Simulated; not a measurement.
**Electric field gradients in BeI$_{2}$**

```yaml
crystal:
  lattice:
    - [-3.01250, 5.65800, 3.01750]
    - [3.01250, -5.65800, 3.01750]
    - [3.01250, 5.65800, -3.01750]
  atoms:
    - { symbol: Be, position: [0.25000, 0.25000, 0.00000] }
    - { symbol: Be, position: [0.75000, 0.75000, 0.00000] }
    - { symbol: I, position: [0.11811, 0.22131, 0.33942] }
    - { symbol: I, position: [0.88189, 0.77869, 0.66058] }
    - { symbol: I, position: [0.38189, 0.72131, 0.10320] }
    - { symbol: I, position: [0.61811, 0.27869, 0.89680] }
```

Atoms are numbered in the order listed.

The cell is COD entry 1526852, as deposited and not checked against the literature; nothing was relaxed.

All numbers are computed: DFT, PBE, all-electron PAW with datasets made for the crystal, scalar-relativistic; DFT, PBE, PAW with the program's default frozen-core files, scalar-relativistic.

For the crystal-made all-electron datasets (AE datasets): a Γ-centred 4×5×4 k mesh, Fermi–Dirac smearing of 0.01 eV, cutoff 160 eV (chosen by the program for this cell), no spin polarisation; this mesh doesn't keep the crystal's whole symmetry, which leaves small spurious terms. PAW takes a cutoff of 420 eV at this cell. The runs share mesh, smearing and spin set-up.

No spin–orbit coupling: at heavy atoms the gradients can be off by tens of per cent for that reason.

Vzz is the principal value of largest size of the traceless field-gradient tensor, in 10²¹ V/m², with its sign.

| site | site symmetry | Vzz, AE datasets | Vzz, PAW |
| --- | --- | --- | --- |
| Be1 | 222 | 0.0 | 0.0 |
| I3 | ..m | -37.1 | -37.2 |

Timing: of two timed runs behind this (inputs of 6 atoms), the shorter took 32 s of wall time and the longer 42 s, on 2 threads (processor not recorded). The program was a development build.
